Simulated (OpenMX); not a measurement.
# SiO2 (Fddd) in OpenMX: notebook

One crystal, SiO2, is run at these levels: PBE, LDA; tasks: band structure, single point, equation of state.

All numbers are computed with OpenMX 3.8.5; they aren't measurements. Logs are shortened: lines on timing, memory, paths and dates and some standing lists are left out, and cuts for length are marked.

## Step 1: The crystal as given

It takes space group Fddd (No. 70, orthorhombic). Conventional cell: a = 4.719 Å, b = 9.433 Å, c = 14.726 Å, α = 90.00°, β = 90.00°, γ = 90.00°. Around Si (site symmetry 2) lie 4 O at 1.60 to 1.62 Å. O (site symmetry 2) has 2 Si at 1.62 Å as nearest neighbours. O (site symmetry -1) has 2 Si at 1.60 Å as nearest neighbours.

The cell comes from a database or a generator and needn't be the stable form of this composition.

## Step 2: Band structure, PBE

Input file SiO2.dat:

```
System.CurrrentDirectory             ./
System.Name                          SiO2
DATA.PATH                            ./DFT_DATA13
level.of.stdout                      1
level.of.fileout                     0
Species.Number                       2
<Definition.of.Atomic.Species
  Si  Si7.0-s2p2d1           Si_PBE13
  O   O6.0-s2p2d1            O_PBE13
Definition.of.Atomic.Species>

Atoms.Number                         12
Atoms.SpeciesAndCoordinates.Unit     FRAC
<Atoms.SpeciesAndCoordinates
    1  Si    0.9367689200    0.9367689200    0.5632310800   2.000  2.000
    2  Si    0.6867689200    0.6867689200    0.3132310800   2.000  2.000
    3  Si    0.3132310800    0.3132310800    0.6867689200   2.000  2.000
    4  Si    0.5632310800    0.5632310800    0.9367689200   2.000  2.000
    5  O     0.0634396000    0.4365604000    0.0634396000   3.000  3.000
    6  O     0.4365604000    0.0634396000    0.4365604000   3.000  3.000
    7  O     0.8134396000    0.1865604000    0.8134396000   3.000  3.000
    8  O     0.1865604000    0.8134396000    0.1865604000   3.000  3.000
    9  O     0.1250000000    0.6250000000    0.6250000000   3.000  3.000
   10  O     0.6250000000    0.6250000000    0.6250000000   3.000  3.000
   11  O     0.6250000000    0.6250000000    0.1250000000   3.000  3.000
   12  O     0.6250000000    0.1250000000    0.6250000000   3.000  3.000
Atoms.SpeciesAndCoordinates>

Atoms.UnitVectors.Unit               Ang
<Atoms.UnitVectors
     0.0000000000    4.7162571100    7.3627753715
     2.3595806657    0.0000000000    7.3627753715
     2.3595806657    4.7162571100    0.0000000000
Atoms.UnitVectors>

scf.XcType                           GGA-PBE
scf.SpinPolarization                 off
scf.ElectronicTemperature            580.226
scf.energycutoff                     400.0
scf.maxIter                          100
scf.EigenvalueSolver                 band
scf.Kgrid                            7 7 7
scf.Mixing.Type                      rmm-diisk
scf.Init.Mixing.Weight               0.05
scf.Min.Mixing.Weight                0.001
scf.Max.Mixing.Weight                0.3
scf.Mixing.History                   25
scf.Mixing.StartPulay                8
scf.criterion                        1.0e-8
scf.stress.tensor                    on
MD.Type                              nomd
Band.dispersion                      on
Band.Nkpath                          11
<Band.kpath
    6   0.000000  0.000000  0.000000    0.500000  0.000000  0.500000  G Y
    4   0.500000  0.000000  0.500000    1.000000  0.500000  0.500000  Y T
    6   1.000000  0.500000  0.500000    0.500000  0.500000  0.000000  T Z
    4   0.500000  0.500000  0.000000    0.000000  0.000000  0.000000  Z G
    8   0.000000  0.000000  0.000000    0.000000  0.338253  0.338253  G X
    7   0.000000  0.338253  0.338253    0.500000  0.213099  0.713099  X A1
    5   0.500000  0.213099  0.713099    0.500000  0.000000  0.500000  A1 Y
    4   1.000000  0.500000  0.500000    1.000000  0.661747  0.661747  T X1
    4   0.000000  0.338253  0.338253    0.500000  0.786901  0.286901  X A
    7   0.500000  0.786901  0.286901    0.500000  0.500000  0.000000  A Z
    7   0.500000  0.500000  0.500000    0.000000  0.000000  0.000000  L G
Band.kpath>
```

Potentials or basis: OpenMX 2013 PBE set, Si7.0-s2p2d1, O6.0-s2p2d1, grid cutoff 400 Ry.

Launch:

```sh
openmx SiO2.dat -nt 1 > SiO2.std
```

SiO2.out:

```text
Required cutoff energy (Ryd) for 3D-grids = 400.0000
      Used cutoff energy (Ryd) for 3D-grids = 403.1495, 403.1495, 403.1495
  Num. of grids of a-, b-, and c-axes = 49, 49, 49

  Num.Grid1.    49
  Num.Grid2.    49
  Num.Grid3.    49

  Cell_Volume =   1105.860525218229 (Bohr^3)
  GridVol     =      0.009399659370 (Bohr^3)
  Cell vectors (bohr) of the grid cell (gtv)
    gtv_a =  0.000000000000,  0.181886400604,  0.283951591175
    gtv_b =  0.090999202166,  0.000000000000,  0.283951591175
    gtv_c =  0.090999202166,  0.181886400604,  0.000000000000
    |gtv_a| =  0.337210867049
    |gtv_b| =  0.298176727673
    |gtv_c| =  0.203380228929

***********************************************************

***********************************************************
                  SCF history at MD= 1
***********************************************************

   SCF=   1  NormRD=  1.000000000000  Uele= -39.156730547504
   SCF=   2  NormRD=  4.312378936294  Uele= -38.456391789222
   SCF=   3  NormRD=  4.288608296256  Uele= -38.426368829885
   SCF=   4  NormRD=  2.182151676132  Uele= -35.773301573297
   SCF=   5  NormRD=  1.040402751504  Uele= -34.273829172484
   SCF=   6  NormRD=  0.696605767354  Uele= -33.903394608009
   SCF=   7  NormRD=  0.499828107888  Uele= -33.847120315006
   SCF=   8  NormRD=  0.356247305975  Uele= -33.864751817791
   SCF=   9  NormRD=  0.024184089076  Uele= -33.989350273944
   SCF=  10  NormRD=  0.005328787019  Uele= -33.957354862152
   SCF=  11  NormRD=  0.000649732154  Uele= -33.953303101457
   SCF=  12  NormRD=  0.000417942948  Uele= -33.953600826703
   SCF=  13  NormRD=  0.000082486071  Uele= -33.953594314620
   SCF=  14  NormRD=  0.000005706618  Uele= -33.953597945606
   SCF=  15  NormRD=  0.000003322542  Uele= -33.953595675995
   SCF=  16  NormRD=  0.000000413965  Uele= -33.953595530753
   SCF=  17  NormRD=  0.000000175218  Uele= -33.953595369749
   SCF=  18  NormRD=  0.000000041498  Uele= -33.953595327020
   SCF=  19  NormRD=  0.000000016356  Uele= -33.953595324431

***********************************************************
        Total energy (Hartree) at MD = 1
***********************************************************

  Uele.        -33.953595324431

  Ukin.        102.585665552415
  UH0.       -1892.619514658992
  UH1.           0.462979246892
  Una.        -124.873743215901
  Unl.          27.728023199771
  Uxc0.        -18.841539380805
  Uxc1.        -18.841539380805
  Ucore.      1777.122504040765
  Uhub.          0.000000000000
  Ucs.           0.000000000000
  Uzs.           0.000000000000
  Uzo.           0.000000000000
  Uef.           0.000000000000
  UvdW           0.000000000000
  Utot.       -147.277164596658

  Note:
[... 19 lines left out ...]
  (see also PRB 72, 045121(2005) for the energy contributions)

  Chemical potential (Hartree)      -0.156250000000

***********************************************************
           Eigenvalues (Hartree) of SCF KS-eq.
***********************************************************

   Chemical Potential (Hatree) =  -0.15625000000000
   Number of States            =  64.00000000000000
   Eigenvalues
              Up-spin           Down-spin

   kloop=0
   k1=  -0.42857 k2=  -0.42857 k3=  -0.42857

    1   -0.97622490079436  -0.97622490079436
    2   -0.96203116451684  -0.96203116451684
    3   -0.95401785867241  -0.95401785867241
    4   -0.93523153071392  -0.93523153071392
    5   -0.91860523057067  -0.91860523057067
    6   -0.91514121051186  -0.91514121051186
[... 30 lines left out ...]
   37    0.09267215508554   0.09267215508554
   38    0.10103797698246   0.10103797698246
   [... 118 higher levels ...]

   kloop=1
   k1=  -0.42857 k2=  -0.42857 k3=  -0.28571

    1   -0.98179882053258  -0.98179882053258
    2   -0.96899349794660  -0.96899349794660
    3   -0.94558358213102  -0.94558358213102
    4   -0.92953391669243  -0.92953391669243
    5   -0.91841126411680  -0.91841126411680
    6   -0.91576298705023  -0.91576298705023
[... 30 lines left out ...]
   37    0.08754657642058   0.08754657642058
   38    0.08972862308206   0.08972862308206
   [... 118 higher levels ...]

   [... 169 further k-points ...]

   kloop=171
   k1=   0.00000 k2=  -0.00000 k3=   0.00000

    1   -0.99258802591623  -0.99258802591623
    2   -0.95944766045453  -0.95944766045453
    3   -0.95695596811641  -0.95695596811641
    4   -0.91901939579553  -0.91901939579553
    5   -0.91725700265950  -0.91725700265950
    6   -0.91242347313243  -0.91242347313243
[... 30 lines left out ...]
   37    0.06008490764618   0.06008490764618
   38    0.09236364135127   0.09236364135127
   [... 118 higher levels ...]

***********************************************************
                   Mulliken populations
***********************************************************

  Total spin moment (muB)   0.000000000

                    Up spin      Down spin     Sum           Diff
      1   Si      1.462110087  1.462110087   2.924220174   0.000000000
      2   Si      1.462733892  1.462733892   2.925467784   0.000000000
      3   Si      1.462663971  1.462663971   2.925327942   0.000000000
      4   Si      1.462199926  1.462199926   2.924399852   0.000000000
      5    O      3.269497392  3.269497392   6.538994784   0.000000000
      6    O      3.269421636  3.269421636   6.538843272   0.000000000
      7    O      3.270099280  3.270099280   6.540198560   0.000000000
      8    O      3.270180922  3.270180922   6.540361843   0.000000000
      9    O      3.268018368  3.268018368   6.536036735   0.000000000
     10    O      3.268039960  3.268039960   6.536079920   0.000000000
     11    O      3.267740462  3.267740462   6.535480924   0.000000000
     12    O      3.267294105  3.267294105   6.534588209   0.000000000

 Sum of MulP: up   =    32.00000 down          =    32.00000
              total=    64.00000 ideal(neutral)=    64.00000

  Decomposed Mulliken populations

    1   Si          Up spin      Down spin     Sum           Diff
            multiple
  s           0    0.277698977  0.277698977   0.555397953   0.000000000
   sum over m      0.277698977  0.277698977   0.555397953   0.000000000
  s           1    0.050531437  0.050531437   0.101062875   0.000000000
   sum over m      0.050531437  0.050531437   0.101062875   0.000000000
   sum over m+mul  0.328230414  0.328230414   0.656460828   0.000000000
  px          0    0.193334930  0.193334930   0.386669860   0.000000000
  py          0    0.176787001  0.176787001   0.353574003   0.000000000
  pz          0    0.192937466  0.192937466   0.385874933   0.000000000
   sum over m      0.563059398  0.563059398   1.126118796   0.000000000
  px          1    0.034755880  0.034755880   0.069511760   0.000000000
  py          1    0.040818496  0.040818496   0.081636992   0.000000000
  pz          1    0.036266619  0.036266619   0.072533237   0.000000000
   sum over m      0.111840995  0.111840995   0.223681990   0.000000000
   sum over m+mul  0.674900393  0.674900393   1.349800785   0.000000000
  d3z^2-r^2   0    0.086362764  0.086362764   0.172725528   0.000000000
  dx^2-y^2    0    0.088238367  0.088238367   0.176476734   0.000000000
  dxy         0    0.092890909  0.092890909   0.185781818   0.000000000
  dxz         0    0.094962632  0.094962632   0.189925264   0.000000000
  dyz         0    0.096524609  0.096524609   0.193049217   0.000000000
   sum over m      0.458979280  0.458979280   0.917958561   0.000000000
   sum over m+mul  0.458979280  0.458979280   0.917958561   0.000000000

    2   Si          Up spin      Down spin     Sum           Diff
            multiple
  s           0    0.277658592  0.277658592   0.555317183   0.000000000
   sum over m      0.277658592  0.277658592   0.555317183   0.000000000
  s           1    0.050514408  0.050514408   0.101028816   0.000000000
   sum over m      0.050514408  0.050514408   0.101028816   0.000000000
   sum over m+mul  0.328173000  0.328173000   0.656346000   0.000000000
  px          0    0.194148477  0.194148477   0.388296954   0.000000000
  py          0    0.176381049  0.176381049   0.352762099   0.000000000
  pz          0    0.193025846  0.193025846   0.386051691   0.000000000
   sum over m      0.563555372  0.563555372   1.127110745   0.000000000
  px          1    0.034506127  0.034506127   0.069012254   0.000000000
  py          1    0.040962360  0.040962360   0.081924720   0.000000000
  pz          1    0.036349088  0.036349088   0.072698176   0.000000000
   sum over m      0.111817574  0.111817574   0.223635149   0.000000000
   sum over m+mul  0.675372947  0.675372947   1.350745893   0.000000000
  d3z^2-r^2   0    0.086546462  0.086546462   0.173092925   0.000000000
[... 223 lines left out ...]
   12    O          Up spin      Down spin     Sum           Diff
            multiple
  s           0    0.824919882  0.824919882   1.649839765   0.000000000
   sum over m      0.824919882  0.824919882   1.649839765   0.000000000
  s           1   -0.001001429 -0.001001429  -0.002002858   0.000000000
   sum over m     -0.001001429 -0.001001429  -0.002002858   0.000000000
   sum over m+mul  0.823918454  0.823918454   1.647836907   0.000000000
  px          0    0.840443669  0.840443669   1.680887339   0.000000000
  py          0    0.791555431  0.791555431   1.583110862   0.000000000
  pz          0    0.818341781  0.818341781   1.636683563   0.000000000
   sum over m      2.450340882  2.450340882   4.900681763   0.000000000
  px          1   -0.000385261 -0.000385261  -0.000770523   0.000000000
  py          1   -0.006354229 -0.006354229  -0.012708458   0.000000000
  pz          1   -0.001503929 -0.001503929  -0.003007859   0.000000000
   sum over m     -0.008243420 -0.008243420  -0.016486839   0.000000000
   sum over m+mul  2.442097462  2.442097462   4.884194924   0.000000000
  d3z^2-r^2   0   -0.000475985 -0.000475985  -0.000951970   0.000000000
  dx^2-y^2    0   -0.000011907 -0.000011907  -0.000023814   0.000000000
  dxy         0    0.000339498  0.000339498   0.000678997   0.000000000
  dxz         0    0.000218578  0.000218578   0.000437156   0.000000000
  dyz         0    0.001208004  0.001208004   0.002416008   0.000000000
   sum over m      0.001278189  0.001278189   0.002556378   0.000000000
   sum over m+mul  0.001278189  0.001278189   0.002556378   0.000000000

***********************************************************
       xyz-coordinates (Ang) and forces (Hartree/Bohr)
***********************************************************

<coordinates.forces
  12
    1    Si     3.53937   7.07439  13.79444  -0.000353578337 -0.000145693884  0.003340220146
    2    Si     2.35958   4.71626  10.11305   0.000323865516  0.000436248354  0.003697350033
    3    Si     2.35958   4.71626   4.61250   0.000349757065  0.000142127051 -0.002994655506
    4    Si     3.53937   7.07439   8.29389  -0.000327368841 -0.000437956724 -0.004043602341
    5     O     1.17979   0.59839   3.68139   0.000081302632  0.018614055978 -0.000116655267
    6     O     1.17979   4.11786   3.68139  -0.000546254950 -0.018764231163 -0.000354448449
    7     O     2.35958   7.67278   7.36278   0.000275180229  0.019247192026  0.000335129492
    8     O     2.35958   1.75973   7.36278   0.000256258877 -0.019204417844 -0.000043148653
    9     O     2.94948   3.53719   5.52208   0.000340981430 -0.000328193111  0.003613352707
   10     O     2.94948   5.89532   9.20347  -0.000000198100  0.000280165012 -0.003507371649
   11     O     1.76969   3.53719   9.20347  -0.000123110959 -0.000235956138 -0.003587772353
   12     O     1.76969   5.89532   5.52208  -0.000302751222  0.000367253811  0.003699140394
coordinates.forces>

***********************************************************
       Fractional coordinates of the final structure
***********************************************************

     1     Si     0.93676892000000   0.93676892000000   0.56323108000000
     2     Si     0.68676892000000   0.68676892000000   0.31323108000000
     3     Si     0.31323108000000   0.31323108000000   0.68676892000000
     4     Si     0.56323108000000   0.56323108000000   0.93676892000000
     5      O     0.06343960000000   0.43656040000000   0.06343960000000
     6      O     0.43656040000000   0.06343960000000   0.43656040000000
     7      O     0.81343960000000   0.18656040000000   0.81343960000000
     8      O     0.18656040000000   0.81343960000000   0.18656040000000
     9      O     0.12500000000000   0.62500000000000   0.62500000000000
    10      O     0.62500000000000   0.62500000000000   0.62500000000000
    11      O     0.62500000000000   0.62500000000000   0.12500000000000
    12      O     0.62500000000000   0.12500000000000   0.62500000000000
```

Run time: 6.9 min. Hardware: 1 thread of Arm Neoverse V1, shared host; peak memory 1 GiB.

Results:

| Quantity | Value |
| --- | --- |
| Free energy | -4007.6158 eV |
| Pressure | 9.4 GPa |
| Largest force | 0.990 eV/Å |
| Band gap on the k mesh | 6.13 eV, direct |
| Band gap along the path | 6.13 eV, direct |
| Mulliken charges | Si +1.08, +1.07; O -0.54, -0.53 e |

Forces on the atoms (eV/Å):
```
Si  -0.018 -0.007  0.172
Si   0.017  0.022  0.190
Si   0.018  0.007 -0.154
Si  -0.017 -0.023 -0.208
O    0.004  0.957 -0.006
O   -0.028 -0.965 -0.018
O    0.014  0.990  0.017
O    0.013 -0.988 -0.002
O    0.018 -0.017  0.186
O    0.000  0.014 -0.180
O   -0.006 -0.012 -0.184
O   -0.016  0.019  0.190
```

Levels at the corners of the path, in eV from the valence-band top:
```tsv
point	band 28	band 29	band 30	band 31	band 32	band 33	band 34	band 35	band 36	band 37
Γ	-0.85	-0.73	-0.51	-0.10	0.00	6.13	8.15	8.70	8.77	8.97
Y	-1.50	-0.98	-0.98	-0.30	-0.30	8.14	8.14	9.67	9.67	10.27
T	-1.34	-1.01	-1.01	-0.16	-0.15	8.47	8.48	9.19	9.19	10.00
Z	-0.88	-0.70	-0.70	-0.21	-0.21	7.25	7.25	8.92	8.93	9.19
Γ	-0.85	-0.73	-0.51	-0.10	0.00	6.13	8.15	8.70	8.77	8.97
X	-1.07	-1.03	-0.83	-0.48	-0.18	8.79	9.25	9.35	9.60	9.64
A1	-0.99	-0.80	-0.80	-0.36	-0.36	8.90	8.90	9.38	9.38	10.20
Y|T	-1.50	-0.98	-0.98	-0.30	-0.30	8.14	8.14	9.67	9.67	10.27
X1|X	-1.07	-1.03	-0.83	-0.48	-0.18	8.79	9.25	9.35	9.60	9.64
A	-0.99	-0.80	-0.80	-0.36	-0.36	8.90	8.90	9.38	9.38	10.20
Z|L	-0.88	-0.70	-0.70	-0.21	-0.21	7.25	7.25	8.92	8.93	9.19
Γ	-0.85	-0.73	-0.51	-0.10	0.00	6.13	8.15	8.70	8.77	8.97
```

Caveat: Mulliken charges move with the basis; the basis of atomic orbitals isn't converged, which shifts pressures, moduli and gaps. Expect the measured gap to be larger: semilocal functionals such as PBE lack the derivative discontinuity.

(Part 1 of 2 ends here.)
